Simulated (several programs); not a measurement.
# HgO (P3_121) from semi-empirical methods to plane-wave DFT

HgO (P3_121) from a database of computed structures, relaxed with r2SCAN+rVV10 in the unnamed code, was computed with several methods. The symmetry is P3_121 (No. 152, trigonal); conventional cell a = 3.567 Å, c = 8.743 Å, 16.06 Å³ an atom. Around Hg lie 2 O at 2.04 Å; around O lie 2 Hg at 2.04 Å. The values are computed, spin-unpolarised, and not measurements.

```
Hg O
1.0
     3.56699    0.00000    0.00000
    -1.78350    3.08910    0.00000
     0.00000    0.00000    8.74350
Hg O
3 3
Direct
  0.24153 0.24153 0.50000
  0.00000 0.75847 0.16667
  0.75847 0.00000 0.83333
  0.53797 0.53797 0.00000
  0.00000 0.46203 0.66667
  0.46203 0.00000 0.33333
```

Gaps and times are for a single point on this cell; volume and bulk modulus come from each method's own relaxation or energy curve at fixed shape, which is too stiff where a cell has free coordinates or axes. Times are rough, from shared hosts (Arm Neoverse V1; Arm Neoverse V2), and each method has its own mesh and cell size. A dagger marks a closed or tiny gap in a crystal that DFT finds insulating: a failure of the method or a wrong SCF state. A double dagger marks a value from a curve with shape and coordinates held. PM6 (MOPAC), PM7 (MOPAC), GFN1-xTB (tblite), GFN2-xTB (tblite) treat a cluster of cells at its zone centre, which samples few k points: where these miss a band edge, the gap comes out too large for that reason alone. Gaps from k meshes are read at a limited set of points (mesh, symmetry points, PBE's band edges), so each method's own least gap may be somewhat smaller. xTB and the PM methods were fitted mostly to molecules, and can miss a solid's gap by electronvolts. Minimal bases can be far off for gaps. Times of the plane-wave rungs are withheld (a dash), since they come from other jobs, hosts and meshes; the meshes of hybrids and Hartree-Fock don't converge their gaps to the digits shown. Curves at held shape can't give the bulk modulus of a layered or molecular crystal, so none is listed. GLLB-SC's gap includes the derivative discontinuity. d marks a direct gap, i an indirect one (no mark: not told apart), a dash a value that wasn't computed or didn't pass its checks.

```json
{"method": "PBE-D3(BJ)", "kind": "semilocal", "gap (eV)": "–", "own volume (Å³/atom)": "17.09", "bulk modulus (GPa)": "–", "atoms computed": "6", "processor time": "–"}
{"method": "r2SCAN+rVV10", "kind": "semilocal", "gap (eV)": "–", "own volume (Å³/atom)": "16.06", "bulk modulus (GPa)": "–", "atoms computed": "6", "processor time": "–"}
{"method": "PBE-D4", "kind": "semilocal", "gap (eV)": "–", "own volume (Å³/atom)": "17.11", "bulk modulus (GPa)": "–", "atoms computed": "6", "processor time": "–"}
{"method": "GFN1-xTB (tblite)", "kind": "tight binding", "gap (eV)": "0.05†", "own volume (Å³/atom)": "–", "bulk modulus (GPa)": "–", "atoms computed": "cluster", "processor time": "–"}
{"method": "PM6 (MOPAC)", "kind": "semi-empirical", "gap (eV)": "8.12", "own volume (Å³/atom)": "–", "bulk modulus (GPa)": "–", "atoms computed": "cluster", "processor time": "–"}
{"method": "PM7 (MOPAC)", "kind": "semi-empirical", "gap (eV)": "5.61", "own volume (Å³/atom)": "16.43‡", "bulk modulus (GPa)": "–", "atoms computed": "cluster", "processor time": "–"}
{"method": "GFN2-xTB (tblite)", "kind": "tight binding", "gap (eV)": "0.27†", "own volume (Å³/atom)": "15.04‡", "bulk modulus (GPa)": "–", "atoms computed": "cluster", "processor time": "–"}
{"method": "light PBE (260 eV, its own mesh)", "kind": "light plane-wave", "gap (eV)": "1.27 i", "own volume (Å³/atom)": "–", "bulk modulus (GPa)": "–", "atoms computed": "6", "processor time": "3.4 s"}
{"method": "PBE/SZV (CP2K)", "kind": "small basis", "gap (eV)": "1.17 i", "own volume (Å³/atom)": "–", "bulk modulus (GPa)": "–", "atoms computed": "6", "processor time": "–"}
{"method": "PBE", "kind": "semilocal", "gap (eV)": "1.33 i", "own volume (Å³/atom)": "–", "bulk modulus (GPa)": "–", "atoms computed": "6", "processor time": "–"}
{"method": "LDA", "kind": "semilocal", "gap (eV)": "1.27 i", "own volume (Å³/atom)": "–", "bulk modulus (GPa)": "–", "atoms computed": "6", "processor time": "–"}
{"method": "PBE/DZVP (CP2K)", "kind": "small basis", "gap (eV)": "1.28 i", "own volume (Å³/atom)": "17.39‡", "bulk modulus (GPa)": "–", "atoms computed": "6", "processor time": "–"}
{"method": "r2SCAN", "kind": "semilocal", "gap (eV)": "1.59 i", "own volume (Å³/atom)": "–", "bulk modulus (GPa)": "–", "atoms computed": "6", "processor time": "–"}
{"method": "GLLB-SC (GPAW)", "kind": "model potential", "gap (eV)": "2.32", "own volume (Å³/atom)": "–", "bulk modulus (GPa)": "–", "atoms computed": "6", "processor time": "–"}
{"method": "PBE+SOC", "kind": "semilocal", "gap (eV)": "1.30 i", "own volume (Å³/atom)": "–", "bulk modulus (GPa)": "–", "atoms computed": "6", "processor time": "–"}
{"method": "HSE06", "kind": "hybrid", "gap (eV)": "2.43 i", "own volume (Å³/atom)": "–", "bulk modulus (GPa)": "–", "atoms computed": "6", "processor time": "–"}
{"method": "PBE0", "kind": "hybrid", "gap (eV)": "3.14 i", "own volume (Å³/atom)": "–", "bulk modulus (GPa)": "–", "atoms computed": "6", "processor time": "–"}
{"method": "r2SCANh", "kind": "hybrid", "gap (eV)": "2.27 i", "own volume (Å³/atom)": "–", "bulk modulus (GPa)": "–", "atoms computed": "6", "processor time": "–"}
{"method": "DDH-PBE0", "kind": "hybrid", "gap (eV)": "2.47 i", "own volume (Å³/atom)": "–", "bulk modulus (GPa)": "–", "atoms computed": "6", "processor time": "–"}
```

Against HSE06 (2.43 eV) and with closed or daggered gaps left aside, the nearest gap at the points sampled is that of DDH-PBE0 (+0.04 eV) and the farthest that of PM6 (MOPAC) (+5.69 eV). HSE06 is only a yardstick of convenience, and nearness to it can be luck.

Only the rows marked +SOC include spin-orbit coupling.
